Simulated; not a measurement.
**ZrSeS under changes of volume**

One of the cells (25.311 Å³/atom); the others are scaled copies at fixed shape and fractional positions:

```
Zr Se S
1.0
     3.75002    0.00000    0.00000
    -1.87501    3.24762    0.00000
     0.00000    0.00000    6.23482
Zr Se S
1 1 1
Direct
  0.00000 0.00000 0.01251
  0.66667 0.33333 0.75338
  0.33333 0.66667 0.23411
```

The cell comes from a database or a generator and needn't be the stable form of this composition.

| Quantity | Value |
| --- | --- |
| Program | unnamed code |
| Functional | LDA |
| Potentials or basis | built-in PAW |
| Cutoff | 420 eV (not typed: the program's choice for these potentials) |
| k mesh | 8 × 8 × 5 |
| Occupations | fermi-dirac, width 0.05 eV |
| Spin | no spin polarisation |

```csv
volume (Å³/atom),energy over the lowest point (meV/atom),pressure (GPa),gap on the mesh (eV),largest force (eV/Å)
23.792,0.00,0.8,0.53,0.468
24.298,0.64,-1.1,0.56,0.210
24.804,?,?,?,?
25.311,18.49,-4.4,0.61,0.332
25.817,34.58,-5.8,0.63,0.533
26.323,54.80,-7.0,0.65,0.720
26.829,78.73,-8.1,0.67,0.894
```

Task: What does the run at 24.804 Å³/atom give?

Result: Energy over the lowest point 7.00 meV/atom; pressure -2.9 GPa; gap on the mesh 0.59 eV; largest force 0.116 eV/Å.

Worked out: A Birch-Murnaghan fit of order 3 (a polynomial in V^(-2/3)) to the other rows has its minimum at 23.99 Å³/atom with B0 = V·E''(V) = 91 GPa and B' = 4.1 at fixed shape and positions, which overstates the stiffness. It gives 6.99 meV/atom at 24.804 Å³/atom, against the run's 7.00, and -dE/dV = -2.9 GPa, against -2.9. A straight line through the other rows of the gap, of slope 1.16 eV per unit of ln V, gives 0.58 eV, against the run's 0.59.

Energies are extrapolated to zero smearing.

Caveats: odd divisions of the mesh miss points on the zone boundary, where band edges often lie, so the gap on the mesh can be too wide; the PAW data sets come from PBE, with cores solved anew for the run's functional, which leaves a small shift of forces and pressure.

A mesh can miss the band edges. Spin-orbit coupling on Se, Zr is left out.

Cost: 7 timed runs behind this (LDA single point; inputs of 3 atoms) needed 3.5 to 5.1 s of wall time each (median 3.9 s), on 2 threads of Arm Neoverse V2. Launch command: `dft run input.yaml --threads 2 --pin off --max-ram 5632MiB --backend cpu --events-out ev --progress --plain --runs-dir out`. The hosts were shared, and the program was a development build.
